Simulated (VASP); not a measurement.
# Al2O3 (P-3m1) in VASP: further runs

The runs below take Al2O3 through single point, relaxation of the atoms, atomic charges, with LDA, RPBE, rev-vdW-DF2, PBE.

Everything below comes from runs of VASP 6.6.1. Logs are shortened: lines on timing, memory, paths and dates and some standing lists are left out, and cuts for length are marked.

## 1. Starting point

The structure is trigonal, space group P-3m1 (No. 164). Conventional cell: a = 3.017 Å, b = 3.017 Å, c = 7.575 Å, α = 90.00°, β = 90.00°, γ = 120.00°. Al (site symmetry 3m) has 4 O at 1.68 to 1.84 Å as nearest neighbours. O (site symmetry -3m) is surrounded by 2 Al at 1.68 Å. O (site symmetry 3m) has 3 Al at 1.84 Å as nearest neighbours.

Measurements of this composition are mostly on another form, of space group No. 167.

## 2. Single point, LDA

run.py reads:

```python
from ase import Atoms
from ase.calculators.vasp import Vasp
from ase.dft.bandgap import bandgap

atoms = Atoms(
    ['Al', 'Al', 'O', 'O', 'O'],
    cell=[[3.017482544, 0.0, 0.0], [-1.508741272, 2.6132165386, 0.0], [0.0, 0.0, 7.5746360022]],
    scaled_positions=[[0.0, 0.0, 0.722049], [0.0, 0.0, 0.277951], [0.0, 0.0, 0.5], [0.6666666667, 0.3333333333, 0.800546], [0.3333333333, 0.6666666667, 0.199454]],
    pbc=True,
)
calc = Vasp(
    directory='calc',
    xc='lda',
    pp='LDA',
    setups='recommended',
    pp_version='54',
    prec='Accurate',
    encut=520,
    ediff=1e-06,
    ismear=0,
    sigma=0.05,
    lreal=False,
    lasph=True,
    nelm=100,
    algo='Fast',
    isif=2,
    lwave=False,
    lcharg=True,
    lelf=True,
    lvhar=True,
    kpts=[10, 10, 4],
    gamma=True,
    nbands=20,
)
atoms.calc = calc

print('energy (eV):', atoms.get_potential_energy())
print('free energy (eV):', atoms.get_potential_energy(force_consistent=True))
print('forces (eV/A):')
print(atoms.get_forces())
print('stress (eV/A^3, Voigt):', atoms.get_stress())
print('Fermi level (eV):', calc.get_fermi_level())
gap, top, bottom = bandgap(calc)
print('band gap (eV):', gap, 'from (spin, k, band)', top, 'to', bottom)
```

Potentials or basis: VASP PAW LDA potentials, release 54 (Al, O).

On the command line:

```console
> python run.py
```

Standard output:

```text
energy (eV): -39.68523755
free energy (eV): -39.68523755
forces (eV/A):
[[ 0.         -0.         -0.1135221 ]
 [-0.          0.          0.1135221 ]
 [ 0.          0.          0.        ]
 [-0.         -0.         -0.43096714]
 [ 0.          0.          0.43096714]]
stress (eV/A^3, Voigt): [ 0.04845625  0.04845625  0.04401689  0.         -0.         -0.        ]
Fermi level (eV): 3.76295834
band gap (eV): 2.1879 from (spin, k, band) (0, np.int64(0), np.int64(11)) to (0, np.int64(0), np.int64(12))
```

OUTCAR:

```text
ENCUT = 520.000000
   EDIFF = 1.00e-06
   PREC = Accurate
   ISIF = 2
   ISMEAR = 0
   NELM = 100
   LASPH = .TRUE.
   LREAL = .FALSE.

 ion  position               nearest neighbor table
   1  0.000  0.000  0.722-   3 1.68   4 1.84   4 1.84   4 1.84   2 3.36
   2  0.000  0.000  0.278-   3 1.68   5 1.84   5 1.84   5 1.84   1 3.36
   3  0.000  0.000  0.500-   1 1.68   2 1.68
   4  0.667  0.333  0.801-   1 1.84   1 1.84   1 1.84
   5  0.333  0.667  0.199-   2 1.84   2 1.84   2 1.84

  LATTYP: Found a hexagonal cell.
 ALAT       =     3.0174825440
 C/A-ratio  =     2.5102501478

  Lattice vectors:

 A1 = (   3.0174825440,   0.0000000000,   0.0000000000)
 A2 = (  -1.5087412720,   2.6132165386,   0.0000000000)
 A3 = (   0.0000000000,   0.0000000000,   7.5746360022)

Analysis of symmetry for initial positions (statically):
=====================================================================
 Subroutine PRICEL returns:
 Original cell was already a primitive cell.

 Routine SETGRP: Setting up the symmetry group for a
 hexagonal supercell.

 Subroutine GETGRP returns: Found 12 space group operations
 (whereof 12 operations were pure point group operations)
 out of a pool of 24 trial point group operations.

The static configuration has the point symmetry D_3d.

Analysis of symmetry for dynamics (positions and initial velocities):
=====================================================================
 Subroutine PRICEL returns:
 Original cell was already a primitive cell.

 Routine SETGRP: Setting up the symmetry group for a
 hexagonal supercell.

 Subroutine GETGRP returns: Found 12 space group operations
 (whereof 12 operations were pure point group operations)
 out of a pool of 24 trial point group operations.

The dynamic configuration has the point symmetry D_3d.

 Subroutine INISYM returns: Found 12 space group operations
 (whereof 12 operations are pure point group operations),
 and found     1 'primitive' translations

----------------------------------------------------------------------------------------

                                     Primitive cell

  volume of cell :      59.7285

  direct lattice vectors                    reciprocal lattice vectors
     3.017482544  0.000000000  0.000000000     0.331402083  0.191335082  0.000000000
    -1.508741272  2.613216539  0.000000000     0.000000000  0.382670163  0.000000000
     0.000000000  0.000000000  7.574636002     0.000000000  0.000000000  0.132019545

  length of vectors
     3.017482544  3.017482544  7.574636002     0.382670163  0.382670163  0.132019545

  position of ions in fractional coordinates (direct lattice)
     0.000000000  0.000000000  0.722049000
     0.000000000  0.000000000  0.277951000
     0.000000000  0.000000000  0.500000000
     0.666666667  0.333333333  0.800546000
     0.333333333  0.666666667  0.199454000

  ion indices of the primitive-cell ions
   primitive index   ion index
                 1           1
                 2           2
                 3           3
                 4           4
                 5           5

----------------------------------------------------------------------------------------

 KPOINTS: KPOINTS created by Atomic Simulation Env

Automatic generation of k-mesh.
 Grid dimensions read from file:
 generate k-points for:   10   10    4

 Generating k-lattice:

  Cartesian coordinates                     Fractional coordinates (reciprocal lattice)
     0.033140208  0.019133508  0.000000000     0.100000000  0.000000000  0.000000000
     0.000000000  0.038267016  0.000000000     0.000000000  0.100000000  0.000000000
     0.000000000  0.000000000  0.033004886     0.000000000  0.000000000  0.250000000

  Length of vectors
     0.038267016  0.038267016  0.033004886

  Shift w.r.t. Gamma in fractional coordinates (k-lattice)
     0.000000000  0.000000000  0.000000000

 Subroutine IBZKPT returns following result:
 ===========================================

 Found     50 irreducible k-points:

 Following reciprocal coordinates:
            Coordinates               Weight
  0.000000  0.000000  0.000000      1.000000
  0.100000  0.000000  0.000000      6.000000
  0.200000  0.000000  0.000000      6.000000
  0.300000  0.000000  0.000000      6.000000
  0.400000 -0.000000  0.000000      6.000000
  0.500000  0.000000  0.000000      3.000000
[... 16 lines left out ...]
  0.000000  0.400000  0.250000      6.000000
  0.500000  0.000000  0.250000      6.000000
 [... further k-points ...]
   k-points           NKPTS =     50   k-points in BZ     NKDIM =     50   number of bands    NBANDS=     20
   number of dos      NEDOS =    301   number of ions     NIONS =      5
   total plane-waves  NPLWV =  32256
   dimension x,y,z NGX =    24 NGY =   24 NGZ =   56
   dimension x,y,z NGXF=    48 NGYF=   48 NGZF=  112
   ions per type =               2   3
   NGX,Y,Z   is equivalent  to a cutoff of  13.22, 13.22, 12.29 a.u.
   NGXF,Y,Z  is equivalent  to a cutoff of  26.45, 26.45, 24.58 a.u.
 SYSTEM =  unknown system
   PREC   = accura    normal or accurate (medium, high low for compatibility)
   ISTART =      0    job   : 0-new  1-cont  2-samecut
   ICHARG =      2    charge: 1-file 2-atom 10-const
   ISPIN  =      1    spin polarized calculation?
   LNONCOLLINEAR =      F non collinear calculations
   LSORBIT =      F    spin-orbit coupling
   LASPH  =      T    aspherical Exc in radial PAW
   ENCUT  =  520.0 eV  38.22 Ry    6.18 a.u.   5.61  5.61 14.08*2*pi/ulx,y,z
   NELM   =    100;   NELMIN=  2; NELMDL= -5     # of ELM steps
   EDIFF  = 0.1E-05   stopping-criterion for ELM
   LREAL  =      F    real-space projection
   EDIFFG = 0.1E-04   stopping-criterion for IOM
   NSW    =      0    number of steps for IOM
   IBRION =     -1    ionic relax: 0-MD 1-quasi-New 2-CG
   NFREE  =      0    steps in history (QN), initial steepest desc. (CG)
   ISIF   =      2    stress and relaxation
   ISYM   =      2    0-nonsym 1-usesym 2-fastsym
   POTIM  = 0.5000    time-step for ionic-motion
   TEBEG  =    0.0;   TEEND  =   0.0 temperature during run
   PSTRESS=    0.0 pullay stress
   NELECT =      24.0000    total number of electrons
   NUPDOWN=      -1.0000    fix difference up-down
   EMIN   =  10.00;   EMAX   =-10.00  energy-range for DOS
   EFERMI =   0.00;   METHOD = LEGACY
   ISMEAR =     0;   SIGMA  =   0.05  broadening in eV -4-tet -1-fermi 0-gaus
   EFERMI_NEDOS =   21; number of points for ismear=-14 and -15
   IALGO  =     68    algorithm
   IMIX   =      4    mixing-type and parameters
     AMIX     =   0.40;   BMIX     =  1.00
     AMIX_MAG =   1.60;   BMIX_MAG =  1.00
  volume/ion in A,a.u.               =      11.95        80.61
  Fermi-wavevector in a.u.,A,eV,Ry     =   1.208049  2.282882 19.856107  1.459383
  Thomas-Fermi vector in A             =   2.343669
   LORBIT       =      0    0 simple, 1 ext, 2 COOP (PROOUT), +10 PAW based schemes
   GGA     = CA    functional components
   LHFCALC =     F    Hartree Fock is set to
   AEXX    =    0.0000 exact exchange contribution
   IVDW    =     0    specifies the selected vdW correction
   LEPSILON=     F    determine dielectric tensor
   LRPA    =     F    only Hartree local field effects (RPA)
 non-spin polarized calculation
 RMM-DIIS sequential band-by-band and
 Gauss-broadening in eV      SIGMA  =   0.05
  energy-cutoff  :      520.00
  volume of cell :       59.73
 maximum number of plane-waves:      1632
 NGX is ok and might be reduce to    24
   NGX = 11   NGY = 11   NGZ = 29

 number of electron      24.0000012 magnetization

 Free energy of the ion-electron system (eV)
  ---------------------------------------------------
  ext. energy  EPLUGINS =         0.00000000
  ---------------------------------------------------
  free energy    TOTEN  =       -39.68523755 eV

  energy without entropy =      -39.68523755  energy(sigma->0) =      -39.68523755

 E-fermi :   3.7630     XC(G=0): -10.2359

 val. band max:        3.5008280557   @ k =   0.0000   0.0000   0.0000
 cond. band min:       5.6886649716   @ k =   0.0000   0.0000   0.0000
 fundamental gap:      2.1878369159
 Fermi energy:         3.7629583356

 k-point     1 :       0.0000    0.0000    0.0000
  band No.  band energies     occupation
      1     -15.8239      2.00000
      2     -15.6171      2.00000
      3     -13.0579      2.00000
      4      -2.3774      2.00000
      5      -1.0172      2.00000
      6      -0.2154      2.00000
[... 12 lines left out ...]
     19      15.2986      0.00000
     20      15.6685      0.00000

 k-point     2 :       0.1000    0.0000    0.0000
  band No.  band energies     occupation
      1     -15.7434      2.00000
      2     -15.5460      2.00000
      3     -13.0154      2.00000
      4      -2.3454      2.00000
      5      -0.9855      2.00000
      6      -0.5998      2.00000
[... 12 lines left out ...]
     19      15.3447      0.00000
     20      15.5246      0.00000
[... 465 lines left out ...]
      3     -12.6541      2.00000
      4      -3.6442      2.00000
      5      -3.2166      2.00000
      6      -1.0198      2.00000
[... 12 lines left out ...]
     19      14.6479      0.00000
     20      16.5365      0.00000

 k-point    24 :       0.5000    0.0000    0.2500
  band No.  band energies     occupation
      1     -14.8360      2.00000
      2     -14.8093      2.00000
      3     -12.6143      2.00000
      4      -3.8699      2.00000
      5      -3.4825      2.00000
      6      -0.8861      2.00000
[... 12 lines left out ...]
     19      14.4769      0.00000
     20      16.5231      0.00000

 [... further k-points ...]

------------------------ aborting loop because EDIFF is reached ----------------------------------------

  FORCE on cell =-STRESS in cart. coord.  units (eV):
  Direction    XX          YY          ZZ          XY          YZ          ZX
  --------------------------------------------------------------------------------------
  -------------------------------------------------------------------------------------
  Total       -2.8942198     -2.8942198     -2.6290635      0.0000000      0.0000000      0.0000000
  in kB      -77.6354663    -77.6354663    -70.5228279      0.0000000      0.0000000      0.0000000
  external PRESSURE =     -75.2645868 kB  Pullay stress =       0.0000000 kB

 VOLUME and BASIS-vectors are now :
 -----------------------------------------------------------------------------
  energy-cutoff  :      520.00
  volume of cell :       59.73
      direct lattice vectors                 reciprocal lattice vectors
     3.017482544  0.000000000  0.000000000     0.331402083  0.191335082  0.000000000
    -1.508741272  2.613216539  0.000000000     0.000000000  0.382670163  0.000000000
     0.000000000  0.000000000  7.574636002     0.000000000  0.000000000  0.132019545

 POSITION                                       TOTAL-FORCE (eV/Angst)
 -----------------------------------------------------------------------------------
      0.00000      0.00000      5.46926         0.000000     -0.000000     -0.113522
      0.00000      0.00000      2.10538        -0.000000      0.000000      0.113522
      0.00000      0.00000      3.78732         0.000000      0.000000      0.000000
      1.50874      0.87107      6.06384        -0.000000     -0.000000     -0.430967
     -0.00000      1.74214      1.51079         0.000000      0.000000      0.430967
 -----------------------------------------------------------------------------------
    total drift:                                0.000000      0.000000     -0.000000

  FREE ENERGIE OF THE ION-ELECTRON SYSTEM (eV)
  ---------------------------------------------------
  free  energy   TOTEN  =       -39.6852375471 eV

  energy  without entropy=      -39.6852375471  energy(sigma->0) =      -39.68523755
```

INCAR:

```text
ENCUT = 520.000000
SIGMA = 0.050000
EDIFF = 1.00e-06
ALGO = Fast
PREC = Accurate
ISIF = 2
ISMEAR = 0
NBANDS = 20
NELM = 100
LASPH = .TRUE.
LCHARG = .TRUE.
LELF = .TRUE.
LVHAR = .TRUE.
LWAVE = .FALSE.
LREAL = .FALSE.
```

It took 32 s on 1 thread of Intel Xeon Platinum 8488C (Sapphire Rapids), shared host; peak memory 0.17 GiB.

Results:

| Quantity | Value |
| --- | --- |
| Free energy | -39.6852 eV |
| Pressure | -7.5 GPa |
| Largest force | 0.431 eV/Å |
| Band gap on the k mesh | 2.19 eV, direct |

Forces on the atoms (eV/Å):
```
Al   0.000  0.000 -0.114
Al   0.000  0.000  0.114
O    0.000  0.000  0.000
O    0.000  0.000 -0.431
O    0.000  0.000  0.431
```

A k mesh can miss the band edges.

## 3. Single point, RPBE (cell strained at random at fixed volume)

Changes to run.py since step 2:

```diff
@@ -6,3 +6,3 @@
     ['Al', 'Al', 'O', 'O', 'O'],
-    cell=[[3.017482544, 0.0, 0.0], [-1.508741272, 2.6132165386, 0.0], [0.0, 0.0, 7.5746360022]],
+    cell=[[3.009763, 0.02465, -4e-06], [-1.483534, 2.610429, -0.010883], [-1e-05, -0.031551, 7.567083]],
     scaled_positions=[[0.0, 0.0, 0.722049], [0.0, 0.0, 0.277951], [0.0, 0.0, 0.5], [0.6666666667, 0.3333333333, 0.800546], [0.3333333333, 0.6666666667, 0.199454]],
@@ -12,14 +12,13 @@
     directory='calc',
-    xc='lda',
-    pp='LDA',
-    setups='recommended',
-    pp_version='54',
+    xc='rpbe',
+    pp='PBE',
+    setups='materialsproject',
     prec='Accurate',
     encut=520,
-    ediff=1e-06,
+    ediff=1e-07,
     ismear=0,
-    sigma=0.05,
+    sigma=0.1,
     lreal=False,
     lasph=True,
-    nelm=100,
+    nelm=60,
     algo='Fast',
```

Potentials or basis: VASP PAW PBE potentials, release 64 (Al, O).

On the command line:

```console
> python run.py
```

Standard output:

```text
energy (eV): -34.53275971
free energy (eV): -34.53275971
forces (eV/A):
[[ 0.11440608 -0.10780748 -0.03382433]
 [-0.11440608  0.10780748  0.03382433]
 [ 0.          0.          0.        ]
 [-0.1403148   0.12851657  0.04999074]
 [ 0.1403148  -0.12851657 -0.04999074]]
stress (eV/A^3, Voigt): [-0.02112398 -0.0072782  -0.02173755 -0.00394708  0.00464156  0.01234731]
Fermi level (eV): 4.50828007
band gap (eV): 2.4034000000000004 from (spin, k, band) (0, np.int64(0), np.int64(11)) to (0, np.int64(0), np.int64(12))
```

OUTCAR:

```text
ENCUT = 520.000000
   EDIFF = 1.00e-07
   GGA = RP
   PREC = Accurate
   ISIF = 2
   ISMEAR = 0
   NELM = 60
[... 791 lines left out ...]
     -0.00001     -0.01578      3.78354         0.000000      0.000000      0.000000
      1.51199      0.86132      6.05417        -0.140315      0.128517      0.049991
      0.01423      1.74221      1.50203         0.140315     -0.128517     -0.049991
 -----------------------------------------------------------------------------------
    total drift:                                0.000000      0.000000     -0.000000

  FREE ENERGIE OF THE ION-ELECTRON SYSTEM (eV)
  ---------------------------------------------------
  free  energy   TOTEN  =       -34.5327597134 eV

  energy  without entropy=      -34.5327597134  energy(sigma->0) =      -34.53275971
```

INCAR:

```text
ENCUT = 520.000000
SIGMA = 0.100000
EDIFF = 1.00e-07
ALGO = Fast
GGA = RP
PREC = Accurate
ISIF = 2
ISMEAR = 0
NBANDS = 20
NELM = 60
LASPH = .TRUE.
LCHARG = .TRUE.
LELF = .TRUE.
LVHAR = .TRUE.
LWAVE = .FALSE.
LREAL = .FALSE.
```

Run time: 2.2 min. Hardware: 1 thread of Intel Xeon Platinum 8488C (Sapphire Rapids), shared host; peak memory 0.31 GiB.

Results:

| Item | Value |
| --- | --- |
| Free energy | -34.5328 eV |
| Pressure | 2.7 GPa |
| Largest force | 0.197 eV/Å |
| Band gap on the k mesh | 2.40 eV, direct |

Forces in eV/Å, atoms in the order of the input:
```
Al   0.114 -0.108 -0.034
Al  -0.114  0.108  0.034
O    0.000  0.000  0.000
O   -0.140  0.129  0.050
O    0.140 -0.129 -0.050
```

Caveat: the PAW data sets were made with another functional, which shifts forces and pressure a little.

(Part 1 of 2 ends here.)
